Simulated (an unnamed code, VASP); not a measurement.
## One calculation of CuO, two programs

```xyz
4
Lattice="2.8795 0.0000 0.0000 0.0391 2.8793 0.0000 0.0175 0.0172 5.1763" Properties=species:S:1:pos:R:3 pbc="T T T"
Cu    0.0195    1.4396    0.0000
Cu    1.4485    0.0086    2.5882
O     2.8881    0.0177    3.8817
O     0.0479    2.8788    1.2947
```

The cell comes from a database or a generator and needn't be the stable form of this composition.

Alike in both runs: functional PBEsol; k mesh 8 × 8 × 6; occupations fermi-dirac, width 0.05 eV; no spin polarisation.

|  | VASP | unnamed code |
| --- | --- | --- |
| version | VASP 6.6.1 | unnamed code |
| potentials or method | VASP PAW PBE potentials, release 64 (Cu, O) | unnamed-code PAW |
| plane-wave cutoff (eV) | 520 | 420 |
| valence electrons in the cell | 34 | 50 |
| task | single point | density of states |

|  | VASP | unnamed code | unnamed code less VASP |
| --- | --- | --- | --- |
| gap on the k mesh at the Fermi level (eV) | none | none | - |
| pressure (GPa) | -1.4 | -2.1 | -0.72 |
| largest component of the traceless stress (GPa) | 2.09 | 2.40 | +0.309 |
| rms of the force components (eV/Å) | 0.006 | 0.005 | -0.0002 |

Atom by atom the forces differ by 0.001 eV/Å (rms over components). A gap of «none» marks a metal or a gap that the smearing closes. With one functional, cell and mesh, what is left measures potentials, basis and numerics. The two sets of potentials don't hold the same shells in valence.

Caveats: the run has no spin polarisation; semilocal functionals often make such compounds metallic where correlation or magnetic order opens a gap, which also shifts bond lengths; the PAW data sets were made with another functional, which shifts forces and pressure a little (VASP); the pressure holds a Pulay correction of +0.7 GPa for the finite cutoff (unnamed code); the PAW data sets come from PBE, with cores solved anew for the run's functional, which leaves a small shift of forces and pressure (unnamed code); the density of states is complete only up to the lowest level of the last band computed (unnamed code).

Run times:

- unnamed code: 18 s of wall time on 2 threads of an Arm Neoverse V2, started by `dft run input.yaml --threads 2 --pin off --max-ram 5632MiB --backend cpu --events-out ev --progress --plain --runs-dir out`.

Each time is that of a single run on a shared host, so it is rough. A run may also have computed things that aren't shown. The unnamed code was a development build. These times show the scale of the cost.
